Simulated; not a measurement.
A plane-wave DFT run (scalar-relativistic PAW potentials unless the input names others): input and command.

```yaml
crystal:
  lattice:
    - [1.9191307342, 1.108010646, 5.2785132902]
    - [-1.9191307342, 1.108010646, 5.2785132902]
    - [0.0, -2.216021292, 5.2785132902]
  atoms:
    - { symbol: Ca, position: [0.0, 0.0, 0.0] }
    - { symbol: Si, position: [0.80316045, 0.80316045, 0.80316045] }
    - { symbol: Si, position: [0.19683955, 0.19683955, 0.19683955] }
basis:
  ecutwfc: 420
kpoints:
  mp_grid: { grid: [12, 12, 12] }
hamiltonian:
  xc: pbe
scf:
  occupations: { method: fermi_dirac, width: 0.3 }
  n_extra_bands: 0
  max_iter: 60
output:
  forces: true
  eigenvalues: true
  stress: true
```

```bash
dft run input.yaml --threads 1 --pin off --max-ram 2560MiB --backend cpu --events-out ev --progress --plain --runs-dir out
```

Will this input run?

The program refuses it, because of too few bands (scf.n_extra_bands: not typed → 0). Also changed, but not at fault: scf.occupations: {"method": "gaussian", "width": 0.1} → {"method": "fermi_dirac", "width": 0.3}. With the sound run's settings it is accepted.

Abridged log:
```
Error: inconsistent input (scf.n_extra_bands, scf.occupations.method): n_bands = 9 leaves no empty band above the 9 bands per channel that the deck's 18 electrons occupy, and the occupations search for the Fermi level (a smearing at a finite width, or tetrahedra): a level found among occupied bands alone can fill a metal as an insulator; raise scf.n_extra_bands until at least 10 bands are solved (omitted, it auto-derives to 14) (see scf.n_extra_bands in the input reference)
```